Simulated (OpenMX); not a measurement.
MoW in OpenMX: the effect of dispersion

MoW:

```
CELL_PARAMETERS angstrom
1.57928 -2.23430 0.00000
1.57928 2.23430 0.00000
0.00000 0.00000 4.48659
ATOMIC_POSITIONS crystal
W 0.50000 0.50000 0.50000
Mo 0.00000 0.00000 0.00000
```

The cell comes from a database or a generator and needn't be the stable form of this composition.

Alike in all runs:

```yaml
Program: OpenMX 3.8.5
Task: single point
Functional: PBE
Potentials_or_basis: OpenMX 2013 PBE set, W7.0-s3p2d2f1, Mo7.0-s3p2d2, grid cutoff 400 Ry
k_mesh: 7 × 7 × 5
Occupations: fermi-dirac, width 0.05 eV
Spin: no spin polarisation
```

| dispersion | pressure (GPa) |
| --- | --- |
| none | 4.2 |
| D3 | ? |
| D3(BJ) | -3.2 |
| D4 | -2.3 |

Problem. What does the run with dispersion D3 give?

Solution. Pressure -4.0 GPa.

Caveats: the basis of atomic orbitals isn't converged, which shifts pressures, moduli and gaps; pairwise dispersion overbinds metals, which lowers pressure and volume (some runs).

Wall times with 2 atoms in the input: PBE+D3 single point, 9.9 min; PBE single point, 10 min; PBE+D3(BJ) single point, 10 min; PBE+D4 single point, 10 min. They ran on one thread of Intel Xeon at 2.5 GHz (Skylake/Cascade Lake). Each time covers all that its run computed. The hosts were shared, so the times are rough.
